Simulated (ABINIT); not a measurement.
HfPbO3: single point with LDA

HfPbO3:

```
Pb Hf O
1.0
     4.15548    0.00000    0.00000
     0.00000    4.15548    0.00000
     0.00000    0.00000    4.15548
Pb Hf O
1 1 3
Direct
  0.00000 0.00000 0.00000
  0.50000 0.50000 0.50000
  0.50000 0.50000 0.00000
  0.50000 0.00000 0.50000
  0.00000 0.50000 0.50000
```

The cell comes from a database or a generator and needn't be the stable form of this composition.

| Quantity | Value |
| --- | --- |
| Program | ABINIT 10.8.3 (patched build) |
| Task | single point |
| Functional | LDA |
| Potentials or basis | PseudoDojo NC SR LDA v0.4.1 standard |
| Cutoff | 952 eV |
| k mesh | 5 × 5 × 5 |
| Occupations | fermi-dirac, width 0.05 eV |
| Spin | no spin polarisation |

| Quantity | Value |
| --- | --- |
| Band gap on the k mesh | 2.83 eV, indirect (least direct gap 3.06 eV) |
| Valence electrons inside the program's atomic spheres | Pb 10.04; Hf 8.34; O 6.17 |

Levels at points of the mesh, in eV from the valence-band top:
```
           k point  band 20  band 21  band 22  band 23  band 24  band 25
(0.00, 0.00, 0.00)    -0.35    -0.35    -0.35     4.22     4.22     4.22
```

Wall time 59 s on 1 thread of Arm Neoverse V2, with other jobs on the host, peak memory 0.09 GiB.

Caveat: spin-orbit coupling is left out, which as a rule narrows the gap of such compounds by several tenths of an eV; an odd mesh through Γ misses points on the zone boundary, where band edges often lie.
